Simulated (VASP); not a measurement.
# BaFeO3 (Pm-3m) in VASP: a series of runs, part 2 of 4

VASP 6.6.1.

### Step 3. Density of states, PBEsol, collinear spin, ferromagnetic start

File POSCAR:

```
BaFeO3
1.0
    4.0200000000      0.0000000000      0.0000000000
    0.0000000000      4.0200000000      0.0000000000
    0.0000000000      0.0000000000      4.0200000000
Ba Fe O
1 1 3
Direct
    0.0000000000      0.0000000000      0.0000000000
    0.5000000000      0.5000000000      0.5000000000
    0.5000000000      0.0000000000      0.5000000000
    0.0000000000      0.5000000000      0.5000000000
    0.5000000000      0.5000000000      0.0000000000
```

File INCAR.step1:

```
SYSTEM = BaFeO3
ALGO = Fast ; EDIFF = 1E-6
ENCUT = 520 ; GGA = PS
ISIF = 2 ; ISMEAR = 0
ISPIN = 2 ; LASPH = .TRUE.
LCHARG = .TRUE. ; LMAXMIX = 4
LREAL = .FALSE. ; LWAVE = .FALSE.
MAGMOM = 0 3 0 0 0 ; NELM = 100
PREC = Accurate ; SIGMA = 0.02
```

File KPOINTS.step1:

```
k-points
0
G
  7 7 7
  0 0 0
```

File INCAR.step2:

```
SYSTEM = BaFeO3
ALGO = Fast ; EDIFF = 1E-6
ENCUT = 520 ; GGA = PS
ICHARG = 11 ; ISIF = 2
ISMEAR = -5 ; ISPIN = 2
LASPH = .TRUE. ; LCHARG = .FALSE.
LMAXMIX = 4 ; LORBIT = 10
LREAL = .FALSE. ; LWAVE = .FALSE.
MAGMOM = 0 3 0 0 0 ; NEDOS = 2001
NELM = 100 ; PREC = Accurate
SIGMA = 0.02
```

File KPOINTS.step2:

```
k-points
0
G
  11 11 11
  0 0 0
```

Potentials or basis: VASP PAW PBE potentials, release 64 (Ba_sv, Fe, O).

The run is started by

```
$ cat potpaw_PBE.64/Ba_sv/POTCAR potpaw_PBE.64/Fe/POTCAR potpaw_PBE.64/O/POTCAR > POTCAR
$ cp INCAR.step1 INCAR
$ cp KPOINTS.step1 KPOINTS
$ mpirun -np 1 vasp_std > vasp.out
$ cp INCAR.step2 INCAR
$ cp KPOINTS.step2 KPOINTS
$ mpirun -np 1 vasp_std > vasp.out
```

OUTCAR:

```text
SYSTEM = BaFeO3
   EDIFF = 1E-6
   ENCUT = 520
   GGA = PS
   ICHARG = 11
   ISIF = 2
   ISMEAR = -5
   ISPIN = 2
   LASPH = .TRUE.
   LORBIT = 10
   LREAL = .FALSE.
   NELM = 100
   PREC = Accurate

 ion  position               nearest neighbor table
   1  0.000  0.000  0.000-   3 2.84   4 2.84   5 2.84   3 2.84   4 2.84   4 2.84   5 2.84   4 2.84
                             3 2.84   5 2.84   3 2.84   5 2.84   2 3.48   2 3.48   2 3.48   2 3.48
   2  0.500  0.500  0.500-   3 2.01   4 2.01   5 2.01   5 2.01   3 2.01   4 2.01   1 3.48   1 3.48
                             1 3.48   1 3.48   1 3.48   1 3.48   1 3.48   1 3.48
   3  0.500  0.000  0.500-   2 2.01   2 2.01   1 2.84   1 2.84   1 2.84   1 2.84
   4  0.000  0.500  0.500-   2 2.01   2 2.01   1 2.84   1 2.84   1 2.84   1 2.84
   5  0.500  0.500  0.000-   2 2.01   2 2.01   1 2.84   1 2.84   1 2.84   1 2.84

  LATTYP: Found a simple cubic cell.
 ALAT       =     4.0200000000

  Lattice vectors:

 A1 = (   4.0200000000,   0.0000000000,   0.0000000000)
 A2 = (   0.0000000000,   4.0200000000,   0.0000000000)
 A3 = (   0.0000000000,   0.0000000000,   4.0200000000)

Analysis of symmetry for initial positions (statically):
=====================================================================
 Subroutine PRICEL returns:
 Original cell was already a primitive cell.

 Routine SETGRP: Setting up the symmetry group for a
 simple cubic supercell.

 Subroutine GETGRP returns: Found 48 space group operations
 (whereof 48 operations were pure point group operations)
 out of a pool of 48 trial point group operations.

The static configuration has the point symmetry O_h .

Analysis of symmetry for dynamics (positions and initial velocities):
=====================================================================
 Subroutine PRICEL returns:
 Original cell was already a primitive cell.

 Routine SETGRP: Setting up the symmetry group for a
 simple cubic supercell.

 Subroutine GETGRP returns: Found 48 space group operations
 (whereof 48 operations were pure point group operations)
[... 172 lines left out ...]
  energy without entropy =      -36.27996970  energy(sigma->0) =      -36.27996970

 E-fermi :   2.6487     XC(G=0): -11.3328

 val. band max:        2.6663629599   @ k =   0.2727   0.2727   0.1818
 cond. band min:       2.5577908615   @ k =   0.1818   0.1818   0.1818
 fundamental gap:     -0.1085720984
 Fermi energy:         2.6487306487

 spin component 1

 k-point     1 :       0.0000    0.0000    0.0000
  band No.  band energies     occupation
      1     -22.3694      1.00000
      2     -14.9692      1.00000
      3     -13.9642      1.00000
      4     -13.9642      1.00000
      5      -7.5583      1.00000
      6      -7.5583      1.00000
[... 637 lines left out ...]
     23       8.8879      0.00000
     24      10.2808      0.00000

 [... further k-points ...]

 spin component 2

 k-point     1 :       0.0000    0.0000    0.0000
  band No.  band energies     occupation
      1     -22.3514      1.00000
      2     -14.6429      1.00000
      3     -13.5909      1.00000
      4     -13.5909      1.00000
      5      -7.5278      1.00000
      6      -7.5278      1.00000
[... 637 lines left out ...]
     23       8.9710      0.00000
     24      10.6040      0.00000

 [... further k-points ...]
[... 5 lines left out ...]
  --------------------------------------------------------------------------------------
  -------------------------------------------------------------------------------------
  Total       -4.3921515     -4.3921515     -4.3921515      0.0000000      0.0000000      0.0000000
  in kB     -108.3202705   -108.3202705   -108.3202705      0.0000000      0.0000000      0.0000000
  external PRESSURE =    -108.3202705 kB  Pullay stress =       0.0000000 kB

 VOLUME and BASIS-vectors are now :
 -----------------------------------------------------------------------------
  energy-cutoff  :      520.00
  volume of cell :       64.96
      direct lattice vectors                 reciprocal lattice vectors
     4.020000000  0.000000000  0.000000000     0.248756219  0.000000000  0.000000000
     0.000000000  4.020000000  0.000000000     0.000000000  0.248756219  0.000000000
     0.000000000  0.000000000  4.020000000     0.000000000  0.000000000  0.248756219

 POSITION                                       TOTAL-FORCE (eV/Angst)
 -----------------------------------------------------------------------------------
      0.00000      0.00000      0.00000         0.000000      0.000000      0.000000
      2.01000      2.01000      2.01000         0.000000      0.000000      0.000000
      2.01000      0.00000      2.01000         0.000000      0.000000      0.000000
      0.00000      2.01000      2.01000         0.000000      0.000000      0.000000
      2.01000      2.01000      0.00000         0.000000      0.000000      0.000000
 -----------------------------------------------------------------------------------
    total drift:                                0.000000      0.000000     -0.000000

  FREE ENERGIE OF THE ION-ELECTRON SYSTEM (eV)
  ---------------------------------------------------
  free  energy   TOTEN  =       -36.2799696991 eV

  energy  without entropy=      -36.2799696991  energy(sigma->0) =      -36.27996970

 total charge

# of ion       s       p       d       tot
------------------------------------------
    1        2.000   5.626   0.311   7.938
    2        0.370   0.540   5.912   6.822
    3        1.563   3.350   0.000   4.913
    4        1.563   3.350   0.000   4.913
    5        1.563   3.350   0.000   4.913
--------------------------------------------------
tot          7.061  16.215   6.223  29.499

 magnetization (x)

# of ion       s       p       d       tot
------------------------------------------
    1        0.001   0.010   0.005   0.016
    2        0.020   0.017   3.037   3.074
    3        0.010   0.159   0.000   0.169
    4        0.010   0.159   0.000   0.169
    5        0.010   0.159   0.000   0.169
--------------------------------------------------
tot          0.052   0.503   3.042   3.598
```

OUTCAR.step1:

```text
SYSTEM = BaFeO3
   EDIFF = 1E-6
   ENCUT = 520
   GGA = PS
   ISIF = 2
[... 1331 lines left out ...]
      2.01000      2.01000      2.01000         0.000000      0.000000      0.000000
      2.01000      0.00000      2.01000         0.000000      0.000000      0.000000
      0.00000      2.01000      2.01000         0.000000      0.000000      0.000000
      2.01000      2.01000      0.00000         0.000000      0.000000      0.000000
 -----------------------------------------------------------------------------------
    total drift:                                0.000000      0.000000     -0.000000

  FREE ENERGIE OF THE ION-ELECTRON SYSTEM (eV)
  ---------------------------------------------------
  free  energy   TOTEN  =       -36.2905369476 eV

  energy  without entropy=      -36.2902430468  energy(sigma->0) =      -36.29039000
```

OSZICAR.step1:

```text
N       E                     dE             d eps       ncg     rms          rms(c)
DAV:   1     0.323273850776E+03    0.32327E+03   -0.17580E+04  1920   0.153E+03
DAV:   2    -0.149716051223E+02   -0.33825E+03   -0.31509E+03  2264   0.369E+02
DAV:   3    -0.474064566872E+02   -0.32435E+02   -0.31884E+02  2392   0.128E+02
[... 17 lines left out ...]
RMM:  21    -0.362905292461E+02   -0.45631E-05   -0.46961E-05  1900   0.203E-02    0.309E-03
RMM:  22    -0.362905330445E+02   -0.37984E-05   -0.40626E-05  1753   0.147E-02    0.207E-03
RMM:  23    -0.362905348092E+02   -0.17647E-05   -0.17932E-05  1523   0.111E-02    0.210E-03
RMM:  24    -0.362905362010E+02   -0.13918E-05   -0.14579E-05  1339   0.822E-03    0.841E-04
RMM:  25    -0.362905369476E+02   -0.74662E-06   -0.81079E-06  1062   0.647E-03
   1 F= -.36290537E+02 E0= -.36290390E+02  d E =-.293901E-03  mag=     3.8723
```

Run time: 2.4 min. Hardware: 1 thread of Intel Xeon Platinum 8559C (Emerald Rapids), shared host; peak memory 0.28 GiB.

What came out:

- Net moment: 3.87 μB per cell
- Site moments: Ba +0.02; Fe +3.07; O +0.17 μB
- Valence electrons inside the program's atomic spheres: Ba 7.94; Fe 6.82; O 4.91

States per cell in windows of 1 eV (zero at the Fermi level; states under -8 eV left out):
| from (eV) | up | down | Fe2_d_up | Fe2_d_down | O3_p_up | O4_p_up | O5_p_up | O3_p_down |
| --- | --- | --- | --- | --- | --- | --- | --- | --- |
| -8.0 | 0.00 | 0.00 | 0.00 | 0.00 | 0.00 | 0.00 | 0.00 | 0.00 |
| -7.0 | 0.06 | 0.00 | 0.01 | 0.00 | 0.01 | 0.01 | 0.01 | 0.00 |
| -6.0 | 1.69 | 0.48 | 0.72 | 0.04 | 0.19 | 0.19 | 0.19 | 0.08 |
| -5.0 | 3.04 | 1.01 | 1.55 | 0.28 | 0.25 | 0.25 | 0.25 | 0.16 |
| -4.0 | 1.19 | 2.22 | 0.63 | 0.35 | 0.10 | 0.10 | 0.10 | 0.36 |
| -3.0 | 0.78 | 1.73 | 0.25 | 0.38 | 0.10 | 0.10 | 0.10 | 0.25 |
| -2.0 | 4.37 | 2.05 | 0.90 | 0.16 | 0.75 | 0.75 | 0.75 | 0.40 |
| -1.0 | 1.73 | 1.58 | 0.34 | 0.16 | 0.33 | 0.33 | 0.33 | 0.33 |
| 0.0 | 0.57 | 1.95 | 0.23 | 1.42 | 0.08 | 0.08 | 0.08 | 0.11 |
| 1.0 | 0.57 | 1.85 | 0.25 | 1.34 | 0.09 | 0.09 | 0.09 | 0.11 |
| 2.0 | 0.00 | 0.60 | 0.00 | 0.39 | 0.00 | 0.00 | 0.00 | 0.05 |
| 3.0 | 0.00 | 0.45 | 0.00 | 0.28 | 0.00 | 0.00 | 0.00 | 0.05 |
| 4.0 | 0.01 | 0.01 | 0.00 | 0.00 | 0.00 | 0.00 | 0.00 | 0.00 |
| 5.0 | 0.18 | 0.16 | 0.00 | 0.00 | 0.00 | 0.00 | 0.00 | 0.00 |
| 6.0 | 0.75 | 0.61 | 0.00 | 0.00 | 0.02 | 0.02 | 0.02 | 0.02 |
| 7.0 | 1.58 | 1.59 | 0.01 | 0.01 | 0.05 | 0.05 | 0.05 | 0.05 |

Caveat: the PAW data sets were made with another functional, which shifts forces and pressure a little; a cell with one magnetic atom can't hold antiferromagnetic order, which such compounds often take; semilocal functionals often make such compounds metallic where correlation or magnetic order opens a gap, which also shifts bond lengths; tetrahedron occupations give inexact forces and stress in metals. The run has no spin-orbit coupling, so splittings on Ba are missing.

### Step 4. Electric field gradients, PBEsol, collinear spin, ferromagnetic start

File INCAR:

```
SYSTEM = BaFeO3
PREC = Accurate ; ENCUT = 520
EDIFF = 1E-8 ; ISMEAR = 0
SIGMA = 0.02 ; LREAL = .False.
LASPH = .True. ; NELM = 100
ALGO = Normal ; ISIF = 2
LWAVE = .False. ; LCHARG = .False.
ISPIN = 2 ; MAGMOM = 0 3 0 0 0
LORBIT = 11 ; LMAXMIX = 4
GGA = PS ; LEFG = .True.
```

File KPOINTS:

```
regular mesh
0
Gamma
  7 7 7
  0 0 0
```

POSCAR is that of step 3.

Potentials or basis: VASP PAW PBE potentials, release 64 (Ba_sv, Fe, O).

The run is started by

```
$ cat potpaw_PBE.64/Ba_sv/POTCAR potpaw_PBE.64/Fe/POTCAR potpaw_PBE.64/O/POTCAR > POTCAR
$ mpirun -np 1 vasp_std > vasp.out
```

OUTCAR:

```text
SYSTEM = BaFeO3
   PREC = Accurate
   ENCUT = 520
   EDIFF = 1E-8
   ISMEAR = 0
   LREAL = .False.
   LASPH = .True.
   NELM = 100
   ISIF = 2
   ISPIN = 2
   LORBIT = 11
   GGA = PS

 ion  position               nearest neighbor table
   1  0.000  0.000  0.000-   3 2.84   4 2.84   5 2.84   3 2.84   4 2.84   4 2.84   5 2.84   4 2.84
                             3 2.84   5 2.84   3 2.84   5 2.84   2 3.48   2 3.48   2 3.48   2 3.48
   2  0.500  0.500  0.500-   3 2.01   4 2.01   5 2.01   5 2.01   3 2.01   4 2.01   1 3.48   1 3.48
                             1 3.48   1 3.48   1 3.48   1 3.48   1 3.48   1 3.48
   3  0.500  0.000  0.500-   2 2.01   2 2.01   1 2.84   1 2.84   1 2.84   1 2.84
   4  0.000  0.500  0.500-   2 2.01   2 2.01   1 2.84   1 2.84   1 2.84   1 2.84
[... 1349 lines left out ...]
   5     -59.532   -59.532   119.063       0.000
----------------------------------------------------------------------

           NMR quadrupolar parameters

 Cq : quadrupolar parameter    Cq=e*Q*V_zz/h
 eta: asymmetry parameters     (V_yy - V_xx)/ V_zz
 Q  : nuclear electric quadrupole moment in mb (millibarn)
----------------------------------------------------------------------
 ion       Cq(MHz)       eta       Q (mb)
----------------------------------------------------------------------
   1      -0.000      -0.299       1.000
   2       0.000      -0.027       1.000
   3       0.288       0.000       1.000
   4       0.288       0.000       1.000
   5       0.288       0.000       1.000
----------------------------------------------------------------------

 total charge

# of ion       s       p       d       tot
------------------------------------------
    1        2.000   5.626   0.311   7.938
    2        0.371   0.542   5.900   6.813
    3        1.564   3.353   0.000   4.916
    4        1.564   3.353   0.000   4.916
    5        1.564   3.353   0.000   4.916
--------------------------------------------------
tot          7.063  16.226   6.211  29.500

 magnetization (x)

# of ion       s       p       d       tot
------------------------------------------
    1        0.001   0.010   0.005   0.016
    2        0.021   0.018   3.091   3.130
    3        0.011   0.167   0.000   0.178
    4        0.011   0.167   0.000   0.178
    5        0.011   0.167   0.000   0.178
--------------------------------------------------
tot          0.055   0.529   3.096   3.680
```

stdout:

```text
POSCAR found type information on POSCAR BaFeO
 POSCAR found :  3 types and       5 ions
 scaLAPACK will be used
 -----------------------------------------------------------------------------
|                                                                             |
|                                                                             |
|     You enforced a specific xc type in the INCAR file but a different       |
|     I HOPE YOU KNOW WHAT YOU ARE DOING!                                     |
|                                                                             |
 -----------------------------------------------------------------------------

 LDA part: xc-table for (Slater+PW92), standard interpolation
 POSCAR, INCAR and KPOINTS ok, starting setup
 FFT: planning ... GRIDC
 FFT: planning ... GRID_SOFT
 FFT: planning ... GRID
 WAVECAR not read
 entering main loop
ion   1

ion   2

ion   3

ion   4

ion   5
```

Run time: 90 s. Hardware: 1 thread of Intel Xeon Platinum 8559C (Emerald Rapids), shared host; peak memory 0.21 GiB.

Results:

```yaml
Free_energy: -36.2905 eV
Pressure: -10.5 GPa
Band_gap_on_the_k_mesh: none (metal or under the smearing width)
Net_moment: 3.87 μB per cell
Site_moments: Ba +0.02; Fe +3.13; O +0.18 μB
Valence_electrons_inside_the_program's_atomic_spheres: Ba 7.94; Fe 6.81; O 4.92
```

Electric field gradients, principal values (V/Å²):
| atom | Vxx | Vyy | Vzz |
| --- | --- | --- | --- |
| 1 Ba | 0.000 | 0.000 | 0.000 |
| 2 Fe | 0.000 | 0.000 | 0.000 |
| 3 O | -59.532 | -59.532 | 119.063 |
| 4 O | -59.532 | -59.532 | 119.063 |
| 5 O | -59.532 | -59.532 | 119.063 |

Caveat: the PAW data sets were made with another functional, which shifts forces and pressure a little; a cell with one magnetic atom can't hold antiferromagnetic order, which such compounds often take; semilocal functionals often make such compounds metallic where correlation or magnetic order opens a gap, which also shifts bond lengths.

[end of part 2 of 4]
